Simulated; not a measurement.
Cell and atoms are relaxed with the symmetry kept. Start:

```yaml
crystal:
  lattice:
    - [-2.26133, 2.26133, 5.31149]
    - [2.26133, -2.26133, 5.31149]
    - [2.26133, 2.26133, -5.31149]
  atoms:
    - { symbol: Ba, position: [0.00000, 0.00000, 0.00000] }
    - { symbol: As, position: [0.63082, 0.63082, 0.00000] }
    - { symbol: As, position: [0.36918, 0.36918, 0.00000] }
    - { symbol: Pd, position: [0.25000, 0.75000, 0.50000] }
    - { symbol: Pd, position: [0.75000, 0.25000, 0.50000] }
```

These are results of an electronic-structure code, DFT PBE+D3(BJ), scalar-relativistic, plane waves, PAW, not measurements.

Cutoff 420 eV; k points 12×12×12 on the computed 5-atom cell (Γ-centred); Gaussian smearing, width 0.10 eV; no spin polarisation.

Question: What does it relax to?

Answer: The volume goes down by 1.06 Å³/atom to 20.67 Å³/atom, and the energy falls by 12.2 meV/atom. Final structure:
```
Ba As Pd
1.0
    -2.22920    2.22920    5.19913
     2.22920   -2.22920    5.19913
     2.22920    2.22920   -5.19913
Ba As Pd
1 2 2
Cartesian
  0.0000 0.0000 0.0000
  0.0000 0.0000 6.5204
  0.0000 0.0000 3.8778
  2.2292 0.0000 2.5996
  0.0000 2.2292 2.5996
```

Cost: 1 run of about 5.4 core-minutes, on Arm Neoverse V2 (shared hosts).